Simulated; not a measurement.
Does relaxation matter for the field gradients of VAgO3?

Start: a structure deposited in the COD, atoms as given.

Space group C2/c (No. 15); a = 10.4370, b = 9.8970, c = 5.5320 Å, β = 99.69°.

```csv
site,Wyckoff,site symmetry,x,y,z
V,8f,1,0.8007,0.9141,0.2150
Ag5,4e,2,0.5000,0.7155,0.2500
Ag7,4e,2,0.5000,0.0889,0.2500
O9,8f,1,0.3645,0.2722,0.3312
O13,8f,1,0.6394,0.9040,0.1715
O17,8f,1,0.8533,0.0499,0.4265
```

One atom of each set is listed; the run and its k-mesh use a cell of 20 atoms with edges of 7.19, 7.19, 5.53 Å.

The numbers come from a DFT calculation (PBE, plane waves and PAW, scalar-relativistic, 420 eV cutoff, Γ-centred 4×4×5 k-points, Fermi–Dirac smearing 0.02 eV).

The largest force at the start is 0.64 eV/Å. Relaxing the ions at fixed cell moves them by 0.127 Å at most (atom 5, Ag) and 0.067 Å rms.

```tsv
site	moved (Å)	first shell before	first shell after	V_zz before (10²¹ V/m²)	η before
V	0.047	4 O at 1.64–1.81 Å	4 O at 1.66–1.81 Å	-4.08	0.46
Ag5	0.127	6 O at 2.45–2.55 Å	6 O at 2.41–2.58 Å	1.17	0.25
Ag7	0.019	6 O at 2.39–2.53 Å	6 O at 2.38–2.54 Å	3.97	0.22
O9	0.073	1 V at 1.64 Å	1 V at 1.66 Å	-4.13	0.12
O13	0.057	1 V at 1.66 Å	1 V at 1.68 Å	-2.90	0.14
O17	0.057	2 V at 1.81 Å, angle 128°	2 V at 1.81 Å, angle 126°	-3.85	0.35
```

Problem. How do the gradients change?

Solution. 

| site | V_zz after | η after | change of V_zz |
| --- | --- | --- | --- |
| V | -4.24 | 0.33 | -0.16 |
| Ag5 | 1.15 | 0.76 | -0.02 |
| Ag7 | 4.09 | 0.17 | +0.12 |
| O9 | -4.32 | 0.06 | -0.19 |
| O13 | -2.92 | 0.17 | -0.02 |
| O17 | -3.82 | 0.38 | +0.03 |

The largest change of V_zz is on O9, from -4.13 to -4.32. The whole tensor moves most on Ag5, by 0.95 along its most changed direction. In per cent, |V_zz| changes by +4 on V, -2 to +3 on Ag, -1 to +4 on O (all sites that start above 0.5). On Ag5 V_xx and V_yy change places (or their axes turn by over 50°), so the two values of η hide a larger change.

Without spin–orbit coupling (the program notes it for Ag) the gradients can shift by some per cent, and by up to a factor of two, as the program warns.

Of two timed runs behind this (inputs of 20 atoms), the shorter needed 68 s of wall time and the longer 4.9 min, on one thread of AMD EPYC 7R13 (Zen 3). Launch command: `dft run input.yaml --threads 1 --pin off --max-ram 3072MiB --backend cpu --events-out ev --progress --plain --runs-dir out`. The hosts were shared with other jobs. The program was a development build.
